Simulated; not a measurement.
## All-electron card of TaGa$_{3}$

```xyz
4
Lattice="-1.8980 1.8980 4.3520 1.8980 -1.8980 4.3520 1.8980 1.8980 -4.3520" Properties=species:S:1:pos:R:3 pbc="T T T"
Ta    0.0000    0.0000    0.0000
Ga    0.0000    1.8980    2.1760
Ga    1.8980    0.0000    2.1760
Ga    0.0000    0.0000    4.3520
```

Atom numbers follow the list: Ta1, Ga2, Ga3, Ga4.

The cell is COD entry 1522718, as deposited and not checked against the literature; nothing was relaxed.

Spin–orbit coupling is left out, though it moves levels of the heavy atoms by tenths of an eV or more.

Methods: DFT, PBE, all-electron LAPW, scalar-relativistic; DFT, PBE, PAW with the program's default frozen-core files, scalar-relativistic.

For LAPW: a Γ-centred 14×14×14 k mesh, Fermi–Dirac smearing of 0.05 eV, basis error target 1 meV/atom, no spin polarisation. PAW takes a cutoff of 420 eV at this cell. The runs share mesh, smearing and spin set-up. Values come from LAPW unless marked.

```json
{
  "Pressure at this cell": "3.16 GPa",
  "Band gap": "none: bands cross the Fermi level, a metal",
  "Stress xx, yy, zz (compression positive)": "3.44, 3.44, 2.61 GPa",
  "Density of states at the Fermi level (0.2 eV bin)": "0.69 states/eV per cell",
  "Löwdin charges (with 0.06 e of the cell spilling out of the atomic basis, so their sizes and signs hang on that basis)": "Ta1 0.30, Ga2 -0.08, Ga4 -0.07 e",
  "Bader charges (from the PAW run)": "Ta1 +0.61, Ga2 -0.17, Ga4 -0.26 e",
  "Volume per atom": "105.8 bohr³"
}
```

Time and hardware: of two timed runs behind this (inputs of 4 atoms), the shorter needed 60 s of wall time and the longer 3.8 min, on one thread of Intel Xeon Platinum 8488C (Sapphire Rapids). Launch command: `dft run input.yaml --threads 1 --pin off --max-ram 4096MiB --backend cpu --events-out ev --progress --plain --runs-dir out`. The hosts were shared with other jobs. The program was a development build.
